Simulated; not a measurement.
# Energy ranking of DyAg structures

Method: DFT PBE, scalar-relativistic, plane waves, PAW, and for the lanthanide a 4f-in-core norm-conserving potential. All cells share a 630 eV cutoff and Γ-centred k meshes spaced at most about 0.3 Å⁻¹ (about 0.25 or finer for metals, 2π included). No spin polarisation.

The zero of energy is the elements' standard structures at the same level; no fitted shifts are applied.

Temperature and zero-point effects are left out. The comparison covers the computed candidates alone.

Invented guesses and database cells were relaxed alike, and ends that match in structure were merged. ΔE counts from the first row. Coordination counts all near atoms (those within 1.25 times the shortest distance at each site; a plus sign parts nearer from farther groups; a slash parts the counts of unlike sites). The ends were matched against large subsets of the Crystallography Open Database and the Materials Project, so a missing match doesn't prove that a structure is unreported.

```csv
#,reached from,type and space group,atoms,Å³/atom,coordination,ΔE (meV/atom),gap on mesh (eV),in databases
1,a cell as deposited in COD,"caesium chloride, Pm-3m (No. 221)",2,23.9,"Dy 8+6, Ag 8+6",0,0.00,COD
2,NaS type (P6_3/mmc),P6_3/mmc (No. 194),8,24.6,"Dy 6+6/8+6, Ag 11",73,0.00,no match
3,LiPt type (P-6m2),"tungsten carbide, P-6m2 (No. 187)",2,26.3,"Dy 6, Ag 6",213,0.00,no match
```

The lowest: Space group Pm-3m (No. 221), cubic, a = 3.627 Å. Dy has 8 Ag at 3.14 Å and 6 Dy at 3.63 Å; Ag is surrounded by 8 Dy at 3.14 Å and 6 Ag at 3.63 Å. Its energy over the elements is −0.36 eV/atom. It is a structure that the Crystallography Open Database (COD) lists.

```yaml
crystal:
  lattice:
    - [3.62729, 0.00000, 0.00000]
    - [0.00000, 3.62729, 0.00000]
    - [0.00000, 0.00000, 3.62729]
  atoms:
    - { symbol: Dy, position: [0.50000, 0.50000, 0.50000] }
    - { symbol: Ag, position: [0.00000, 0.00000, 0.00000] }
```

The second: Space group P6_3/mmc (No. 194), hexagonal, a = 5.043 Å, c = 8.940 Å. Dy on a site of symmetry -3m is surrounded by 6 Ag at 3.02 Å and 6 Dy at 3.67 Å; around Dy on a site of symmetry -6m2 lie 2 Ag at 3.04 Å, 6 Ag at 3.24 Å and 6 Dy at 3.67 Å; around Ag lie 1 Ag at 2.85 Å, 4 Dy at 3.02–3.04 Å, 3 Dy at 3.24 Å and 3 Ag at 3.33 Å. Counting all near atoms, the first has Dy 8+6, Ag 8+6 and the second has Dy 6+6/8+6, Ag 11. Cells relaxed within their symmetry can be saddle points. Some candidate types were left out of the draw beforehand, so a known form may be missing.

The lanthanide is trivalent by construction, without f bands, f moments or other valences. The reference runs of the other elements, and any phases without the lanthanide, used 420 eV, which shifts energies against them by under 10 meV/atom. The lanthanide's reference is the lowest of its hcp, dhcp and fcc cells.
